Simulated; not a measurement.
**Calculated ¹³⁵Ba nuclear quadrupole resonance for BaReH9**

Cell: a Materials Project structure (computed, not necessarily an observed phase), taken as it stands.

Space group P6_3/mmc (No. 194); a = 5.2252, c = 9.6905 Å, γ = 120.00°.

```
site  Wyckoff  site symmetry       x       y       z
  Ba       2a           -3m.  0.0000  0.0000  0.5000
  Re       2c           -6m2  0.6667  0.3333  0.7500
  H5      12k            .m.  0.5332  0.0664  0.8736
  H9       6h            mm2  0.2994  0.1497  0.7500
```

One atom of each set is listed.

Computed with an electronic-structure code: DFT, PBE, plane waves and PAW, scalar-relativistic, 420 eV cutoff, Γ-centred 6×6×3 k-points, Fermi–Dirac smearing 0.02 eV.

¹³⁵Ba: I = 3/2, Q = 153.0 mb (year-2017 value). Static lattice, zero field.

(1) At which frequencies do the ¹³⁵Ba NQR lines lie?

(2) And for ¹³⁷Ba (I = 3/2, Q = 236.0 mb) on Ba?

## Answers

(1) For I = 3/2 there is one line, ν = (|C_Q|/2)(1 + η²/3)^½.

```csv
site,atoms,V_zz (10²¹ V/m²),C_Q (MHz),η,line frequencies (MHz)
Ba,2,-2.83,-10.5,0.00,5.23
```

(2) C_Q scales with Q to -16.1 MHz, with lines at 8.06 MHz.

An axis of threefold or higher order runs through Ba, so V_zz lies along it and η is zero.

Without spin–orbit coupling (the program notes it for Ba) the gradients can shift by some per cent, and by up to a factor of two, as the program warns.

The run took 21 s of wall time (21 s of CPU time) and 0.73 GiB at its peak, on 1 thread of Intel Xeon Platinum 8259CL CPU @ 2.50GHz (Skylake/Cascade Lake) (x86_64; 44 cores open to the job, memory cap 2.5 GiB, no GPU), a shared host with a load of 0.5 a core.
